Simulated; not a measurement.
The cell is GeF₄ (started from an entry of an open crystallographic database); cell and atoms were relaxed with r2SCAN+rVV10. Space group I-43m (No. 217), cubic; conventional cell a = 5.270 Å, 14.63 Å³ an atom. Ge is surrounded by 4 F at 1.69 Å; F is surrounded by 1 Ge at 1.69 Å.

```cif
data_structure
_symmetry_space_group_name_H-M 'I-43m'
_symmetry_Int_Tables_number 217
_cell_length_a 5.2698
_cell_length_b 5.2698
_cell_length_c 5.2698
_cell_angle_alpha 90.000
_cell_angle_beta 90.000
_cell_angle_gamma 90.000
_cell_volume 146.34
loop_
_atom_site_label
_atom_site_type_symbol
_atom_site_symmetry_multiplicity
_atom_site_Wyckoff_symbol
_atom_site_fract_x
_atom_site_fract_y
_atom_site_fract_z
_atom_site_occupancy
Ge1 Ge 2 a 0.00000 0.00000 0.00000 1
F1 F 8 c 0.18526 0.18526 0.18526 1
```

3 runs of the program on this cell differ in the functional (and in the settings that go with it). Levels are in eV from each run's valence top; v1 is the last filled band, c1 the first empty one.

Run A, mean stress +0.8 GPa (compression positive):

| point | v5 | v3 | v1 | c1 | c2 | c3 |
| --- | --- | --- | --- | --- | --- | --- |
| Γ | -0.43 | -0.37 | -0.37 | 6.37 | 13.00 | 14.48 |
| H | -1.26 | 0.00 | 0.00 | 9.60 | 11.84 | 11.84 |
| N | -0.84 | -0.43 | -0.20 | 8.20 | 11.58 | 13.00 |
| P | -0.83 | -0.47 | -0.47 | 8.29 | 12.54 | 12.54 |

Run B, mean stress -2.2 GPa (compression positive):

| point | v5 | v3 | v1 | c1 | c2 | c3 |
| --- | --- | --- | --- | --- | --- | --- |
| Γ | -0.46 | -0.30 | -0.30 | 9.29 | 15.92 | 17.66 |
| H | -1.29 | 0.00 | 0.00 | 12.90 | 14.80 | 14.80 |
| N | -0.86 | -0.46 | -0.21 | 11.32 | 14.48 | 16.00 |
| P | -0.77 | -0.50 | -0.50 | 11.44 | 15.49 | 15.49 |

Run C, mean stress -1.1 GPa (compression positive):

| point | v5 | v3 | v1 | c1 | c2 | c3 |
| --- | --- | --- | --- | --- | --- | --- |
| Γ | -0.43 | -0.41 | -0.41 | 5.25 | 11.75 | 13.05 |
| H | -1.31 | 0.00 | 0.00 | 8.39 | 10.52 | 10.52 |
| N | -0.87 | -0.45 | -0.21 | 7.04 | 10.35 | 11.65 |
| P | -0.88 | -0.48 | -0.48 | 7.12 | 11.25 | 11.25 |

Q: Match the runs to LDA, r2SCAN, r2SCAN0.

A: A is r2SCAN, B is r2SCAN0, C is LDA. In order of the gap: LDA 5.25, r2SCAN 6.37, r2SCAN0 9.29 eV.

Calculated for a static, non-magnetic cell.

The runs are scalar-relativistic, without spin-orbit coupling.

The program warns that its thresholds are loose for a hybrid's stress.

The meshes of the hybrids are coarse, so their gaps aren't converged to the digits shown.

Run times: 6 timed runs behind this (inputs of 5 atoms) took 3.1 to 44 s of wall time each (median 12 s), on 2 threads of AMD EPYC 7R13 (Zen 3), plus one NVIDIA H100 GPU for one of the runs. Of these: LDA single point, 3.1 s on 2 threads; r2SCAN single point, 6.9 s on 2 threads; r2SCAN0 single point, 21 s on one NVIDIA H100 GPU, with 2 threads; r2SCAN+rVV10 relaxation, 44 s on 2 threads. Launch command of the longest: `dft run input.yaml --threads 2 --pin off --max-ram 29491MiB --backend cpu --events-out ev --progress --plain --runs-dir out`. This isn't a like-for-like benchmark. The hosts were shared, and the program was a development build.
